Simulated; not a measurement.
The system is PdRh.

```xyz
2
Lattice="1.3792 0.7963 4.4952 -1.3792 0.7963 4.4952 0.0000 -1.5926 4.4952" Properties=species:S:1:pos:R:3 pbc="T T T"
Pd    0.0000    0.0000    0.0000
Rh    0.0000    0.0000    6.7429
```

The cell comes from a database or a generator and needn't be the stable form of this composition.

```yaml
Program: an electronic-structure code
Task: single point
Functional: PBEsol
Potentials_or_basis: all-electron LAPW, scalar-relativistic
Cutoff: 265 eV (chosen from the basis error)
Basis_error_allowed: 0.001 eV/atom
k_mesh: 11 × 11 × 11
Occupations: fermi-dirac, width 0.05 eV
Spin: no spin polarisation
```

On this cell: pressure -11.7 GPa; largest force under 0.003 eV/Å; band gap on the k mesh none (metal or under the smearing width).

The same run follows on a disturbed copy (atoms moved at random, drawn with an rms of 0.05 Å):

```xyz
2
Lattice="1.3792 0.7963 4.4952 -1.3792 0.7963 4.4952 0.0000 -1.5926 4.4952" Properties=species:S:1:pos:R:3 pbc="T T T"
Pd    0.0116    0.0202   -0.0216
Rh    0.0424    0.0130    6.7517
```

**Question.** What does the disturbed cell give?

**Answer.** The energy (extrapolated to zero smearing) moves by +2.7 meV/atom; pressure -11.6 GPa; largest force 0.280 eV/Å; band gap on the k mesh none (metal or under the smearing width).

Forces in eV/Å, atoms in the order of the input:
```
Pd   0.086 -0.021  0.265
Rh  -0.086  0.021 -0.265
```

Stress tensor (GPa, compression positive):
```
-11.94  -0.05   0.10
 -0.05 -11.97  -0.05
  0.10  -0.05 -10.89
```

Of two timed runs behind this (PBEsol single point; inputs of 2 atoms), the shorter needed 48 s of wall time and the longer 6.1 min, on one thread of AMD EPYC 7R43 (Zen 3). Launch command: `dft run input.yaml --threads 1 --pin off --max-ram 3072MiB --backend cpu --events-out ev --progress --plain --runs-dir out`. The hosts were shared, and the program was a development build.
